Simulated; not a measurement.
A plane-wave DFT run (scalar-relativistic PAW potentials unless the input names others): input and command.

```yaml
crystal:
  lattice:
    - [4.6953126304, -2.7108400111, 5.0180433216]
    - [0.0, 5.4216800222, 5.0180433216]
    - [-4.6953126304, -2.7108400111, 5.0180433216]
  atoms:
    - { symbol: Al, position: [0.6119823751, 0.2787377177, 0.6105868188] }
    - { symbol: Al, position: [0.2805433335, 0.6101788751, 0.6105888355] }
    - { symbol: Al, position: [0.9390945227, 0.291513537, 0.2919210338] }
    - { symbol: Al, position: [0.2933035177, 0.2914939857, 0.9377040986] }
    - { symbol: Al, position: [0.6119806511, 0.6101688496, 0.2791479094] }
    - { symbol: Al, position: [0.9458829974, 0.9440792703, 0.6152123177] }
    - { symbol: Al, position: [0.2933130809, 0.9372939545, 0.2919142025] }
    - { symbol: Al, position: [0.9458881607, 0.6148015896, 0.9444840738] }
    - { symbol: Al, position: [0.6166092688, 0.9440753069, 0.9444891833] }
    - { symbol: Al, position: [0.5606335642, 0.5588290399, 0.8901749781] }
    - { symbol: Al, position: [0.2293085715, 0.8790687027, 0.8794695444] }
    - { symbol: Al, position: [0.8915709219, 0.5588323761, 0.5592420073] }
    - { symbol: Al, position: [0.2249386633, 0.5574846671, 0.2235389386] }
    - { symbol: Al, position: [0.560638179, 0.8897704044, 0.5592407461] }
    - { symbol: Al, position: [0.8808727341, 0.2275062002, 0.8794634935] }
    - { symbol: Al, position: [0.2249399106, 0.2231327069, 0.5578926319] }
    - { symbol: Al, position: [0.8808610679, 0.8790511469, 0.2279117392] }
    - { symbol: Al, position: [0.5592899636, 0.2231354969, 0.2235356727] }
    - { symbol: "N", position: [0.7369891169, 0.4093364668, 0.7355900835] }
    - { symbol: "N", position: [0.4111390094, 0.7351852862, 0.7355915409] }
    - { symbol: "N", position: [0.0752861756, 0.4092116739, 0.4096199041] }
    - { symbol: "N", position: [0.4110112849, 0.4092047372, 0.0738852909] }
    - { symbol: "N", position: [0.7369853424, 0.7351772595, 0.4097428707] }
    - { symbol: "N", position: [0.0739609166, 0.0721480563, 0.7384001389] }
    - { symbol: "N", position: [0.4110181419, 0.0734834349, 0.4096147676] }
    - { symbol: "N", position: [0.07396044, 0.737996247, 0.0725559794] }
    - { symbol: "N", position: [0.7398069731, 0.0721516069, 0.0725577282] }
    - { symbol: "N", position: [0.3528623228, 0.351055569, 0.6807580573] }
    - { symbol: "N", position: [0.0196885412, 0.6844476659, 0.6848506176] }
    - { symbol: "N", position: [0.6821533934, 0.3510508462, 0.3514644914] }
    - { symbol: "N", position: [0.0164161482, 0.3577337218, 0.0149849789] }
    - { symbol: "N", position: [0.3528628026, 0.6803481414, 0.3514605237] }
    - { symbol: "N", position: [0.6862469839, 0.0178846962, 0.684852872] }
    - { symbol: "N", position: [0.0164014399, 0.0145792876, 0.3581596524] }
    - { symbol: "N", position: [0.6862501215, 0.6844373971, 0.0182966825] }
    - { symbol: "N", position: [0.3595410078, 0.014601636, 0.01499453] }
    - { symbol: Cu, position: [0.0896452527, 0.0878546129, 0.088312203], spin: 2.0 }
  host:
    lattice:
      - [3.1302084203, 0.0, 0.0]
      - [-1.5651042101, 2.7108400111, 0.0]
      - [0.0, 0.0, 5.0180433216]
    atoms:
      - { symbol: Al, position: [0.6666666667, 0.3333333333, 0.4992342258] }
      - { symbol: Al, position: [0.3333333333, 0.6666666667, 0.9992342258] }
      - { symbol: "N", position: [0.6666666667, 0.3333333333, 0.8807657742] }
      - { symbol: "N", position: [0.3333333333, 0.6666666667, 0.3807657742] }
total_charge: 1
basis:
  ecutwfc: 420
  xc_grid: 2
kpoints:
  mp_grid: { grid: [2, 2, 2], shift: [0.5, 0.5, 0.5] }
hamiltonian:
  xc: pbe
scf:
  max_iter: 60
output:
  forces: true
  eigenvalues: true
magnetization:
  spin_polarized: true
```

```bash
dft run input.yaml --threads 4 --pin off --max-ram 10240MiB --backend cpu --events-out ev --progress --plain --runs-dir out
```

Problem. Will this input run?

Solution. The program refuses it, because of no occupation method (scf.occupations: {"method": "gaussian", "width": 0.01} → not typed). With the sound run's settings it is accepted.

Abridged log:
```
Error: YAML parse error: `scf.occupations.method` is required: fixed only where the cell keeps a band gap throughout the run, explicit beside scf.occupations.values (under evaluate: without them), else a smearing such as fermi_dirac (scf.occupations.width is optional; its entry in the input reference gives the default)
```